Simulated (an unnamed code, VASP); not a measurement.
Two plane-wave programs on RbH

```
Rb H
1.0
     0.00000    3.02504    3.02504
     3.02504    0.00000    3.02504
     3.02504    3.02504    0.00000
Rb H
1 1
Cartesian
  0.0000 0.0000 0.0000
  3.0250 3.0250 3.0250
```

Alike in both runs: task single point; functional PBE; k mesh 6 × 6 × 6; occupations gaussian, width 0.02 eV; no spin polarisation.

```csv
,VASP,unnamed code
version,VASP 6.6.1,unnamed code
potentials or method,"VASP PAW PBE potentials, release 64 (Rb_sv, H)","scalar-relativistic, plane waves, PAW"
plane-wave cutoff (eV),520,420
valence electrons in the cell,10,10
```

|  | VASP | unnamed code | unnamed code less VASP |
| --- | --- | --- | --- |
| gap on the k mesh at the Fermi level (eV) | 2.92 | 2.92 | +0.002 |
| least direct gap on the mesh (eV) | 2.92 | 2.92 | +0.002 |
| pressure (GPa) | 0.0 | 0.0 | +0.01 |

A k mesh can miss the band edges. As with any semilocal functional, this PBE gap is likely too small.
